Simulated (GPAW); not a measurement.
# Zr (Im-3m) in GPAW: convergence with k mesh

Aim: find how far k mesh must go before the results for Zr settle, at PBE. This setting moves, with any that are tied to it; all else stays.

Program: GPAW 26.7.0. These are calculated values, not measurements. Logs are shortened: lines on timing, memory, paths and dates and some standing lists are left out, and cuts for length are marked. The log counts tension as positive stress, the text compression.

**1. Starting point**

It takes space group Im-3m (No. 229, cubic). Conventional cell: a = 3.620 Å, b = 3.620 Å, c = 3.620 Å, α = 90.00°, β = 90.00°, γ = 90.00°. Zr (site symmetry m-3m) has 8 Zr at 3.14 Å as nearest neighbours.

This isn't the form of Zr at room conditions, which is hcp.

**2. With k mesh 2 × 2 × 2**

The input, run.py:

```python
from ase.dft.bandgap import bandgap
from ase.io import read, write
from ase.units import GPa
from gpaw import GPAW, PW

atoms = read('Zr.xyz')

calc = GPAW(mode=PW(600),
            xc='PBE',
            kpts={'size': (2, 2, 2), 'gamma': True},
            occupations={'name': 'fermi-dirac', 'width': 0.05},
            nbands=14,
            convergence={'density': 1e-05, 'energy': 1e-05},
            maxiter=100,
            txt='gpaw.txt')
atoms.calc = calc
energy = atoms.get_potential_energy()
forces = atoms.get_forces()
stress = atoms.get_stress()
calc.write('gs.gpw')
write('result.traj', atoms)
print(f'Energy: {energy:.6f} eV')
print('Forces (eV/A):')
print(forces.round(4))
print('Stress (GPa):', (stress / GPa).round(3))
print('Fermi level:', round(calc.get_fermi_level(), 4), 'eV')
print(f'Gap: {bandgap(calc)[0]:.4f} eV, direct: {bandgap(calc, direct=True)[0]:.4f} eV')
```

The input, Zr.xyz:

```xyz
1
Lattice="-1.8100000000 1.8100000000 1.8100000000 1.8100000000 -1.8100000000 1.8100000000 1.8100000000 1.8100000000 -1.8100000000" Properties=species:S:1:pos:R:3 pbc="T T T"
Zr     0.0000000000      0.0000000000      0.0000000000
```

Potentials or basis: GPAW PAW data sets (gpaw-data 1.2.1), pw.

On the command line:

```console
> OMP_NUM_THREADS=1 python run.py
```

gpaw.txt:

```text
__  _  _
 | _ |_)|_||  |
 |__||  | ||/\| - 26.7.0

Input parameters:
  mode=PW(ecut=600.0),
  convergence={'density': 1e-05, 'energy': 1e-05},
  kpts=MonkhorstPack(size=(2, 2, 2), gamma=True),
  maxiter=100,
  nbands=14,
  occupations=Occupations(name='fermi-dirac', width=0.05),
  xc=XC(name='PBE')

Diagonalizing LCAO Hamiltonian
Converting LCAO to pw mode

       Zr

Atoms  # Å, Bohr magnetons
|   | symbol |        x |        y |        z |    initial magnetic moments |
|---|--------|----------|----------|----------|-----------------------------|
| 0 |     Zr | 0.000000 | 0.000000 | 0.000000 | ( 0.0000,  0.0000,  0.0000) |

Unit cell  # Å
| periodic |         x |         y |         z |  lengths |     angles |
|----------|-----------|-----------|-----------|----------|------------|
|      yes | -1.810000 |  1.810000 |  1.810000 | 3.135012 | 109.471221 |
|      yes |  1.810000 | -1.810000 |  1.810000 | 3.135012 | 109.471221 |
|      yes |  1.810000 |  1.810000 | -1.810000 | 3.135012 | 109.471221 |

Number of symmetries: 48
Symmetry operations  # r_c * U_cc + t_c -> r_c
|    | kind |            matrix            |
|----|------|------------------------------|
|  0 |  σ   |  1, 1, 1,  0, 0,-1,  0,-1, 0 |
|  1 |  C4  |  1, 1, 1,  0, 0,-1, -1, 0, 0 |
|  2 |  C2  |  1, 1, 1,  0,-1, 0,  0, 0,-1 |
|  3 |  S6  |  1, 1, 1,  0,-1, 0, -1, 0, 0 |
|  4 |  S6  |  1, 1, 1, -1, 0, 0,  0, 0,-1 |
|  5 |  C4  |  1, 1, 1, -1, 0, 0,  0,-1, 0 |
|  6 |  E   |  1, 0, 0,  0, 1, 0,  0, 0, 1 |
|  7 |  σ   |  1, 0, 0,  0, 1, 0, -1,-1,-1 |
|  8 |  σ   |  1, 0, 0,  0, 0, 1,  0, 1, 0 |
|  9 |  C3  |  1, 0, 0,  0, 0, 1, -1,-1,-1 |
| 10 |  C3  |  1, 0, 0, -1,-1,-1,  0, 1, 0 |
| 11 |  σ   |  1, 0, 0, -1,-1,-1,  0, 0, 1 |
| 12 |  σ   |  0, 1, 0,  1, 0, 0,  0, 0, 1 |
| 13 |  C2  |  0, 1, 0,  1, 0, 0, -1,-1,-1 |
| 14 |  C3  |  0, 1, 0,  0, 0, 1,  1, 0, 0 |
| 15 |  S4  |  0, 1, 0,  0, 0, 1, -1,-1,-1 |
| 16 |  S4  |  0, 1, 0, -1,-1,-1,  1, 0, 0 |
| 17 |  C3  |  0, 1, 0, -1,-1,-1,  0, 0, 1 |
| 18 |  C3  |  0, 0, 1,  1, 0, 0,  0, 1, 0 |
| 19 |  S4  |  0, 0, 1,  1, 0, 0, -1,-1,-1 |
| 20 |  σ   |  0, 0, 1,  0, 1, 0,  1, 0, 0 |
[... 104 lines left out ...]
  Good broyden scale: 1.0
  Trust region scale: 1.0
  Backstep threshold: 4.0
  History deletion threshold: 6.0
  Fourier metric: weight=20.0, sigma=0.015

occupation numbers:
  Fermi-Dirac:
    width: 0.0500  # eV

poisson solver:
  ecut: 4800.0  # eV

xc functional:
  name: PBE with 2 nearest neighbor stencil

convergence criteria:
- Maximum integral of absolute [dens]ity change: 1e-05 electrons / valence electron
- Maximum [total energy] change in last 3 cyles: 1e-05 eV / valence electron
- Maximum integral of absolute [eigenst]ate change: 4e-08 eV^2 / valence electron
maximum number of iterations: 100

SCF iterations
|iter     | |      energy | eigst |  dens |
|---------|-|-------------|-------|-------|
|iter:   1| |   -8.846387 | +0.00 |       |
|iter:   2| |   -8.839853 | -2.21 | -1.37 |
|iter:   3| |   -8.822345 | -2.19 | -1.39 |
|iter:   4| |   -8.824471 | -3.51 | -2.00 |
|iter:   5| |   -8.824737 | -4.61 | -2.62 |
|iter:   6| |   -8.824740 | -6.02 | -3.27 |
|iter:   7| |   -8.824740c| -7.44c| -4.88 |
|iter:   8| |   -8.824740c| -7.92c| -5.36c|

Converged in 8 steps
Energy contributions relative to reference atoms: (reference = -97893.571235)

Energy contributions:
  Kinetic:         -15.451520
  Coulomb:          13.547835
  Zero:              0.366659
  External:          0.000000
  Xc:               -7.274260
  Entropy:          -0.026910
  Spinorbit:         0.000000
  ----------------------------
  Free energy:      -8.838195
  Extrapolated:     -8.824740

dipole moment: (-6.634933, -6.634933, -6.634933)  # |e|*Ang

Fermi level: 10.243
Eigenvalues  # (at kpt = [0.000, 0.000, 0.000])
| band index |      eig [eV] | occ [0-2] |
|------------|---------------|-----------|
|          0 |       -39.112 |     2.000 |
|          1 |       -16.693 |     2.000 |
|          2 |       -16.693 |     2.000 |
|          3 |       -16.693 |     2.000 |
|          4 |         3.614 |     2.000 |
|          5 |        10.281 |     0.635 |
|          6 |        10.281 |     0.635 |
|          7 |        10.281 |     0.635 |
|          8 |        12.720 |     0.000 |
|          9 |        12.720 |     0.000 |
|         10 |        21.323 |     0.000 |
|         11 |        21.323 |     0.000 |
|         12 |        21.323 |     0.000 |
|         13 |        30.125 |     0.000 |

No gap
No difference between direct/indirect transitions

Forces  # eV/Ang
|       x |       y |        z |
|---------|---------|----------|
| 0.00000 | 0.00000 | -0.00000 |  # Zr   0

Stress tensor  # eV/Ang^3
|         x |         y |         z |
|-----------|-----------|-----------|
|  0.200704 |  0.000000 | -0.000000 |
|  0.000000 |  0.200704 | -0.000000 |
| -0.000000 | -0.000000 |  0.200704 |

# Writing to gs.gpw (mode='')
```

Run time: 2.4 s. Hardware: 1 thread of Arm Neoverse V1, shared host; peak memory 0.12 GiB.

Results:

```yaml
Free_energy: -8.8382 eV
Pressure: -32.2 GPa
Band_gap_on_the_k_mesh: none (metal or under the smearing width)
```

**3. With k mesh 3 × 3 × 3**

run.py, as its differences from that of step 2:

```diff
@@ -9,3 +9,3 @@
             xc='PBE',
-            kpts={'size': (2, 2, 2), 'gamma': True},
+            kpts={'size': (3, 3, 3), 'gamma': True},
             occupations={'name': 'fermi-dirac', 'width': 0.05},
```

Zr.xyz is that of step 2.

Potentials or basis: GPAW PAW data sets (gpaw-data 1.2.1), pw.

On the command line:

```console
> OMP_NUM_THREADS=1 python run.py
```

Wall time 2.7 s (1 thread of Arm Neoverse V1, shared host); peak memory 0.12 GiB.

What came out:

```yaml
Free_energy: -7.3310 eV
Pressure: -3.5 GPa
Band_gap_on_the_k_mesh: none (metal or under the smearing width)
```

**4. With k mesh 4 × 4 × 4**

run.py, as its differences from that of step 3:

```diff
@@ -9,3 +9,3 @@
             xc='PBE',
-            kpts={'size': (3, 3, 3), 'gamma': True},
+            kpts={'size': (4, 4, 4), 'gamma': True},
             occupations={'name': 'fermi-dirac', 'width': 0.05},
```

Zr.xyz is that of step 3.

On the command line:

```console
> OMP_NUM_THREADS=1 python run.py
```

Run time: 3.4 s. Hardware: 1 thread of Arm Neoverse V1, shared host; peak memory 0.13 GiB.

What came out:

```yaml
Free_energy: -7.3373 eV
Pressure: -2.3 GPa
Band_gap_on_the_k_mesh: none (metal or under the smearing width)
```

**5. With k mesh 5 × 5 × 5**

run.py, as its differences from that of step 4:

```diff
@@ -9,3 +9,3 @@
             xc='PBE',
-            kpts={'size': (4, 4, 4), 'gamma': True},
+            kpts={'size': (5, 5, 5), 'gamma': True},
             occupations={'name': 'fermi-dirac', 'width': 0.05},
```

Zr.xyz is that of step 4.

On the command line:

```console
> OMP_NUM_THREADS=1 python run.py
```

Wall time 3.7 s (1 thread of Arm Neoverse V1, shared host); peak memory 0.13 GiB.

It converged, with:

```yaml
Free_energy: -7.3769 eV
Pressure: -4.0 GPa
Band_gap_on_the_k_mesh: none (metal or under the smearing width)
```

**6. With k mesh 7 × 7 × 7**

run.py, as its differences from that of step 5:

```diff
@@ -9,3 +9,3 @@
             xc='PBE',
-            kpts={'size': (5, 5, 5), 'gamma': True},
+            kpts={'size': (7, 7, 7), 'gamma': True},
             occupations={'name': 'fermi-dirac', 'width': 0.05},
```

Zr.xyz is that of step 5.

Potentials or basis: GPAW PAW data sets (gpaw-data 1.2.1), pw.

On the command line:

```console
> OMP_NUM_THREADS=1 python run.py
```

Wall time 5.6 s (1 thread of Arm Neoverse V1, shared host); peak memory 0.13 GiB.

The run converged. Its results:

```yaml
Free_energy: -7.2811 eV
Pressure: -2.3 GPa
Band_gap_on_the_k_mesh: none (metal or under the smearing width)
```

**7. With k mesh 8 × 8 × 8**

run.py, as its differences from that of step 6:

```diff
@@ -9,3 +9,3 @@
             xc='PBE',
-            kpts={'size': (7, 7, 7), 'gamma': True},
+            kpts={'size': (8, 8, 8), 'gamma': True},
             occupations={'name': 'fermi-dirac', 'width': 0.05},
```

Zr.xyz is that of step 6.

On the command line:

```console
> OMP_NUM_THREADS=1 python run.py
```

Wall time 7.3 s (1 thread of Arm Neoverse V1, shared host); peak memory 0.13 GiB.

It converged, with:

- Free energy: -7.3218 eV
- Pressure: -3.0 GPa
- Band gap on the k mesh: none (metal or under the smearing width)

**8. With k mesh 9 × 9 × 9**

run.py, as its differences from that of step 7:

```diff
@@ -9,3 +9,3 @@
             xc='PBE',
-            kpts={'size': (8, 8, 8), 'gamma': True},
+            kpts={'size': (9, 9, 9), 'gamma': True},
             occupations={'name': 'fermi-dirac', 'width': 0.05},
```

Zr.xyz is that of step 7.

On the command line:

```console
> OMP_NUM_THREADS=1 python run.py
```

Run time: 8.4 s. Hardware: 1 thread of Arm Neoverse V1, shared host; peak memory 0.13 GiB.

Results (log left out):

* Free energy: -7.3223 eV
* Pressure: -3.8 GPa
* Band gap on the k mesh: none (metal or under the smearing width)

**9. With k mesh 11 × 11 × 11**

run.py, as its differences from that of step 8:

```diff
@@ -9,3 +9,3 @@
             xc='PBE',
-            kpts={'size': (9, 9, 9), 'gamma': True},
+            kpts={'size': (11, 11, 11), 'gamma': True},
             occupations={'name': 'fermi-dirac', 'width': 0.05},
```

Zr.xyz is that of step 8.

Potentials or basis: GPAW PAW data sets (gpaw-data 1.2.1), pw.

On the command line:

```console
> OMP_NUM_THREADS=1 python run.py
```

Run time: 12 s. Hardware: 1 thread of Arm Neoverse V1, shared host; peak memory 0.14 GiB.

It converged, with:

* Free energy: -7.3225 eV
* Pressure: -3.3 GPa
* Band gap on the k mesh: none (metal or under the smearing width)

**10. With k mesh 14 × 14 × 14**

run.py, as its differences from that of step 9:

```diff
@@ -9,3 +9,3 @@
             xc='PBE',
-            kpts={'size': (11, 11, 11), 'gamma': True},
+            kpts={'size': (14, 14, 14), 'gamma': True},
             occupations={'name': 'fermi-dirac', 'width': 0.05},
```

Zr.xyz is that of step 9.

On the command line:

```console
> OMP_NUM_THREADS=1 python run.py
```

Wall time 21 s (1 thread of Arm Neoverse V1, shared host); peak memory 0.15 GiB.

It converged, with:

| Quantity | Value |
| --- | --- |
| Free energy | -7.3236 eV |
| Pressure | -3.5 GPa |
| Band gap on the k mesh | none (metal or under the smearing width) |

**11. Summary**

```tsv
k mesh	energy less the tightest run, at zero smearing (meV/atom)	pressure (GPa)	SCF cycles	CPU time (s)	peak memory (GiB)
2 × 2 × 2	-1508.63	-32.16	8	2.4	0.12
3 × 3 × 3	8.21	-3.54	8	2.6	0.12
4 × 4 × 4	-5.26	-2.29	8	3.4	0.13
5 × 5 × 5	-54.08	-4.02	8	3.7	0.13
7 × 7 × 7	51.54	-2.31	8	5.6	0.13
8 × 8 × 8	3.73	-3.01	8	7.2	0.13
9 × 9 × 9	3.26	-3.76	8	8.4	0.13
11 × 11 × 11	1.74	-3.35	8	12	0.14
14 × 14 × 14	0.00	-3.46	8	21	0.15
```

Not settled before the last step: the energy (to 1 meV/atom), the pressure (to 0.1 GPa). Meshes of other sizes hit other points, so gaps and Fermi surfaces needn't settle smoothly. The tightest run that finished is the yardstick and may itself not be fully converged.
